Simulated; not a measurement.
# Deforming AgBr

```
Ag Br
1.0
     0.00000    2.88605    2.88605
     2.88605    0.00000    2.88605
     2.88605    2.88605    0.00000
Ag Br
1 1
Cartesian
  2.8861 2.8861 2.8861
  0.0000 0.0000 0.0000
```

Atoms are numbered in the order listed.

The conventional cell has a = 5.772 Å, b = 5.772 Å, c = 5.772 Å, α = 90.00°, β = 90.00°, γ = 90.00°. Ag (atom 1) has 6 Br at 2.89 Å as nearest neighbours. Around Br (atom 2) lie 6 Ag at 2.89 Å.

The cell is COD entry 9011682, as deposited and not checked against the literature; nothing was relaxed.

All numbers below come from an electronic-structure code, DFT, PBE, all-electron PAW with datasets made for the crystal, scalar-relativistic.

The runs use a Γ-centred 7×7×7 k mesh, Fermi–Dirac smearing of 0.03 eV, cutoff 260 eV (chosen by the program for this cell), no spin polarisation.

The unchanged cell is at 1.52 GPa, so energy changes include a term −P ΔV where the volume moves.

Semilocal functionals give too small gaps.

x, y and z are the Cartesian axes of the cell as listed; fractional coordinates follow a strain, and an engineering shear is twice the off-diagonal strain component.

Vzz stands for the principal value of largest size of the field-gradient tensor, whatever its axis.

Spin–orbit coupling is left out, which moves gradients at and beside heavy atoms by some per cent and at worst by a factor of two.

**Question.** With this change (x and y strained by -2 %, z held), what becomes of the energy and stress and field gradients and gap?

**Answer.** Energy change +16 meV/atom; stress change (xx, yy, zz, yz, xz, xy) 2.44, 2.44, 1.53, 0.00, 0.00, 0.00 GPa, compression positive; Vzz in 10²¹ V/m²: Ag1 0 → 0.99 (η = 0.00), Br2 0 → -2.02 (η = 0.00); gap on the k mesh 0.75 → 0.69 eV.

**Question.** With this change (xy engineering shear strain of -1 %), what becomes of the energy and stress and field gradients and gap?

**Answer.** Energy change under 1 meV/atom; stress change (xx, yy, zz, yz, xz, xy) 0.00, 0.00, 0.00, 0.00, 0.00, 0.07 GPa, compression positive; Vzz in 10²¹ V/m²: Ag1 0 → 0.10 (η = 0.97), Br2 0 → -0.50 (η = 0.99); gap on the k mesh 0.75 → 0.74 eV.

**Question.** With this change (atom 2 (Br) moved by (0.0566, 0.0566, 0.0000) Å), what becomes of the energy and stress and forces and field gradients and gap?

**Answer.** Energy change +2 meV/atom; stress change (xx, yy, zz, yz, xz, xy) 0.14, 0.14, 0.00, 0.00, 0.00, -0.04 GPa, compression positive; change of the force on Br2 (-0.062, -0.062, 0.000) eV/Å; Vzz in 10²¹ V/m²: Ag1 0 → -0.15 (η = 0.15), Br2 0 → 0.12 (η = 0.29); gap on the k mesh 0.75 → 0.75 eV.

**Question.** With this change (equal xy, yz and zx engineering shear strains of -2 %), what becomes of the energy and stress and field gradients and gap?

**Answer.** Energy change under 1 meV/atom; stress change (xx, yy, zz, yz, xz, xy) 0.00, 0.00, 0.00, 0.13, 0.13, 0.13 GPa, compression positive; Vzz in 10²¹ V/m²: Ag1 0 → 0.41 (η = 0.00), Br2 0 → -1.95 (η = 0.00); gap on the k mesh 0.75 → 0.73 eV.

With equal xy, yz and zx engineering shear strains of +1 %: energy change under 1 meV/atom; stress change (xx, yy, zz, yz, xz, xy) 0.00, 0.00, 0.00, -0.07, -0.07, -0.07 GPa, compression positive; Vzz in 10²¹ V/m²: Ag1 0 → -0.21 (η = 0.00), Br2 0 → 1.00 (η = 0.00); gap on the k mesh 0.75 → 0.74 eV.

With equal xy, yz and zx engineering shear strains of +3 %: energy change +2 meV/atom; stress change (xx, yy, zz, yz, xz, xy) 0.00, 0.00, 0.00, -0.21, -0.21, -0.21 GPa, compression positive; Vzz in 10²¹ V/m²: Ag1 0 → -0.62 (η = 0.00), Br2 0 → 3.04 (η = 0.00); gap on the k mesh 0.75 → 0.72 eV.

With equal xy, yz and zx engineering shear strains of -3 %: energy change +2 meV/atom; stress change (xx, yy, zz, yz, xz, xy) 0.00, 0.00, 0.00, 0.20, 0.20, 0.20 GPa, compression positive; Vzz in 10²¹ V/m²: Ag1 0 → 0.62 (η = 0.00), Br2 0 → -2.90 (η = 0.00); gap on the k mesh 0.75 → 0.72 eV.

**Question.** With this change (equal xy, yz and zx engineering shear strains of -1 %), what becomes of the energy and stress and field gradients and gap?

**Answer.** Energy change under 1 meV/atom; stress change (xx, yy, zz, yz, xz, xy) 0.00, 0.00, 0.00, 0.07, 0.07, 0.07 GPa, compression positive; Vzz in 10²¹ V/m²: Ag1 0 → 0.21 (η = 0.00), Br2 0 → -0.98 (η = 0.00); gap on the k mesh 0.75 → 0.74 eV.

**Question.** With this change (equal xy, yz and zx engineering shear strains of +2 %), what becomes of the energy and stress and field gradients and gap?

**Answer.** Energy change under 1 meV/atom; stress change (xx, yy, zz, yz, xz, xy) 0.00, 0.00, 0.00, -0.14, -0.14, -0.14 GPa, compression positive; Vzz in 10²¹ V/m²: Ag1 0 → -0.41 (η = 0.00), Br2 0 → 2.01 (η = 0.00); gap on the k mesh 0.75 → 0.73 eV.

**Question.** What force constant does this one finite step give for Br2 along its displacement (all its periodic images move with it)?

**Answer.** k = −ΔF·u/|u|² = 1.10 eV/Å², so the force pulls the atom back.

Timing: 10 timed runs behind this (inputs of 2 atoms) took 4.4 to 5.6 s of wall time each (median 5.2 s), on one thread of Intel Xeon 6975P-C (Granite Rapids) or Intel Xeon Platinum 8375C (Ice Lake), where recorded. Launch command of the longest: `dft run input.yaml --threads 1 --pin off --max-ram 3072MiB --backend cpu --events-out ev --progress --plain --runs-dir out`. Some hosts were shared, and the program was a development build.
